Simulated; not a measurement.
## K3LuSi2O7: gradients before and after relaxing the atoms

Start: an entry of the Crystallography Open Database (COD), atoms as given.

```
CELL_PARAMETERS angstrom
5.71160 0.00000 0.00000
-2.85580 4.94639 0.00000
0.00000 0.00000 13.88830
ATOMIC_POSITIONS crystal
K 0.00000 0.00000 0.25000
K 0.00000 0.00000 0.75000
K 0.33333 0.66667 0.09220
K 0.66667 0.33333 0.59220
K 0.33333 0.66667 0.40780
K 0.66667 0.33333 0.90780
Lu 0.00000 0.00000 0.00000
Lu 0.00000 0.00000 0.50000
Si 0.66667 0.33333 0.13170
Si 0.33333 0.66667 0.63170
Si 0.66667 0.33333 0.36830
Si 0.33333 0.66667 0.86830
O 0.35960 0.17980 0.09610
O 0.17980 0.35960 0.59610
O 0.82020 0.17980 0.09610
O 0.64040 0.82020 0.59610
O 0.82020 0.64040 0.09610
O 0.17980 0.82020 0.59610
O 0.82020 0.64040 0.40390
O 0.64040 0.82020 0.90390
O 0.82020 0.17980 0.40390
O 0.17980 0.35960 0.90390
O 0.35960 0.17980 0.40390
O 0.17980 0.82020 0.90390
O 0.66667 0.33333 0.25000
O 0.33333 0.66667 0.75000
```

Atoms are numbered from 1 in the order listed; like atoms form one site, named after its first atom.

Computed with an electronic-structure code: DFT, PBE, plane waves and PAW, scalar-relativistic, 420 eV cutoff, Γ-centred 5×5×2 k-points, Fermi–Dirac smearing 0.02 eV.

The largest force at the start is 1.5 eV/Å. Relaxing the ions at fixed cell moves them by 0.030 Å at most (atom 14, O) and 0.020 Å rms. End positions:

```
CELL_PARAMETERS angstrom
5.71160 0.00000 0.00000
-2.85580 4.94639 0.00000
0.00000 0.00000 13.88830
ATOMIC_POSITIONS crystal
K 0.00000 0.00000 0.25000
K 0.00000 0.00000 0.75000
K 0.33333 0.66667 0.09263
K 0.66667 0.33333 0.59263
K 0.33333 0.66667 0.40737
K 0.66667 0.33333 0.90737
Lu 0.00000 0.00000 0.00000
Lu 0.00000 0.00000 0.50000
Si 0.66667 0.33333 0.13129
Si 0.33333 0.66667 0.63129
Si 0.66667 0.33333 0.36871
Si 0.33333 0.66667 0.86871
O 0.35387 0.17693 0.09551
O 0.17693 0.35387 0.59551
O 0.82307 0.17693 0.09551
O 0.64613 0.82307 0.59551
O 0.82307 0.64613 0.09551
O 0.17693 0.82307 0.59551
O 0.82307 0.64613 0.40449
O 0.64613 0.82307 0.90449
O 0.82307 0.17693 0.40449
O 0.17693 0.35387 0.90449
O 0.35387 0.17693 0.40449
O 0.17693 0.82307 0.90449
O 0.66667 0.33333 0.25000
O 0.33333 0.66667 0.75000
```

| site | atom | moved (Å) | first shell before | first shell after | V_zz before (10²¹ V/m²) | η before |
| --- | --- | --- | --- | --- | --- | --- |
| K1 | 1 | 0.000 | 9 O at 2.78–3.30 Å | 9 O at 2.77–3.30 Å | -3.67 | 0.00 |
| K3 | 3 | 0.006 | 9 O at 2.86–3.02 Å | 9 O at 2.86–3.04 Å | 4.04 | 0.00 |
| Lu | 7 | 0.000 | 6 O at 2.22 Å | 6 O at 2.20 Å | -2.45 | 0.00 |
| Si | 9 | 0.006 | 4 O at 1.60–1.64 Å | 4 O at 1.63–1.65 Å | 2.83 | 0.00 |
| O13 | 13 | 0.030 | 1 Si at 1.60 Å, 1 Lu at 2.22 Å, angle 161° | 1 Si at 1.63 Å, 1 Lu at 2.20 Å, angle 161° | 4.18 | 0.07 |
| O25 | 25 | 0.000 | 2 Si at 1.64 Å, angle 180° | 2 Si at 1.65 Å, angle 180° | 8.58 | 0.00 |

**Question.** What are V_zz and η after the relaxation?

**Answer.** 

| site | atom | V_zz after | η after | change of V_zz |
| --- | --- | --- | --- | --- |
| K1 | 1 | -3.95 | 0.00 | -0.28 |
| K3 | 3 | 4.17 | 0.00 | +0.13 |
| Lu | 7 | -3.28 | 0.00 | -0.83 |
| Si | 9 | 2.49 | 0.00 | -0.34 |
| O13 | 13 | 4.65 | 0.05 | +0.47 |
| O25 | 25 | 8.88 | 0.00 | +0.30 |

The largest change of V_zz is on Lu, from -2.45 to -3.28. In per cent, |V_zz| changes by +3 to +8 on K, +34 on Lu, -12 on Si, +4 to +11 on O (all sites that start above 0.5).

Without spin–orbit coupling the gradients at and beside Lu can be off by some per cent, at some sites by more.
Before: At this cell the PBE pressure is 6 GPa, so with PBE the cell would grow if it were relaxed.
After: At this cell the principal stresses reach 5 GPa in size with PBE, which can matter for small gradients.

Of two timed runs behind this (inputs of 26 atoms), the shorter needed 50 s of wall time and the longer 3.1 min, on one thread of Arm Neoverse V2. Launch command: `dft run input.yaml --threads 1 --pin off --max-ram 3072MiB --backend cpu --events-out ev --progress --plain --runs-dir out`. The hosts were shared, so the times are rough. The program was a development build.
